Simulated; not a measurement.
Al2O3:

```
CELL_PARAMETERS angstrom
1.50084 0.86651 5.76671
-1.50084 0.86651 5.76671
0.00000 -1.73302 5.76671
ATOMIC_POSITIONS crystal
Al 0.30674 0.30674 0.30674
Al 0.80706 0.80706 0.80706
O 0.19349 0.19349 0.19349
O 0.41788 0.41788 0.41788
O 0.97183 0.97183 0.97183
```

Measurements of this composition are mostly on another form, of space group No. 167.

Program: an electronic-structure code. Alike in all runs: task band structure; potentials or basis built-in PAW; no spin polarisation; cell as given; k mesh 10 × 10 × 10; smearing fermi-dirac 0.05 eV.

Order these runs on this cell by their pressure, lowest first.
A. level PBEsol; cutoff (eV) 420
B. level LDA; cutoff (eV) 420
C. level r2SCAN; cutoff (eV) 500

B (-3.9 GPa), C (0.7 GPa), A (2.5 GPa).

Caveats: the PAW data sets come from PBE, with cores solved anew for the run's functional, which leaves a small shift of forces and pressure.

Runs at the PBE level aren't shown here.

Wall-clock times with 5 atoms in the input: PBEsol band structure, 9.9 s; LDA band structure, 13 s; r2SCAN band structure, 20 s. They ran on one thread of Intel Xeon at 2.3 GHz. This isn't a like-for-like benchmark. The hosts were shared with other jobs. The program was a development build.
